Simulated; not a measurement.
Crystal: Ti3Sn.

```
CELL_PARAMETERS angstrom
0.00000 3.30520 3.30520
3.30520 0.00000 3.30520
3.30520 3.30520 0.00000
ATOMIC_POSITIONS crystal
Sn 0.50000 0.50000 0.50000
Ti 0.00000 0.00000 0.00000
Ti 0.25000 0.25000 0.25000
Ti 0.75000 0.75000 0.75000
```

Measurements of this composition are mostly on another form, of space group No. 194.

- Program: an electronic-structure code
- Task: relaxation of cell and atoms
- Functional: PBEsol
- Potentials or basis: built-in PAW
- Cutoff: 420 eV (not typed: the program's choice for these potentials)
- k mesh: 7 × 7 × 7
- Occupations: fermi-dirac, width 0.05 eV
- Spin: no spin polarisation

At the start: volume 18.05 Å³/atom.

Q: Where does the relaxation end?

A: It ends after 4 steps and the volume is 17.25 Å³/atom (-4.5 %); space group Fm-3m (No. 225, to 0.05 Å).

Step by step:
```csv
step,energy change (eV),largest force (eV/Å),volume (Å³)
1,0.0000,0.0000,72.21
2,-0.0545,0.0000,69.35
3,-0.0554,0.0000,68.99
4,-0.0547,0.0000,68.99
```

Final structure:
```
CELL_PARAMETERS angstrom
0.00000 3.25529 3.25529
3.25529 0.00000 3.25529
3.25529 3.25529 0.00000
ATOMIC_POSITIONS crystal
Sn 0.50000 0.50000 0.50000
Ti 0.00000 0.00000 0.00000
Ti 0.25000 0.25000 0.25000
Ti 0.75000 0.75000 0.75000
```

Caveat: the plane-wave basis is chosen anew once the cell has moved, so the energies of steps on either side of that aren't comparable; the PAW data sets come from PBE, with cores solved anew for the run's functional, which leaves a small shift of forces and pressure.

Run time: the PBEsol cell relaxation behind this (4 atoms in its input) took 9 s of wall time on 2 threads of Arm Neoverse V2, with a peak memory of 0.38 GiB. Launch command: `dft run input.yaml --threads 2 --pin off --max-ram 5632MiB --backend cpu --events-out ev --progress --plain --runs-dir out`. The host was shared, so the time is rough. The program was a development build.
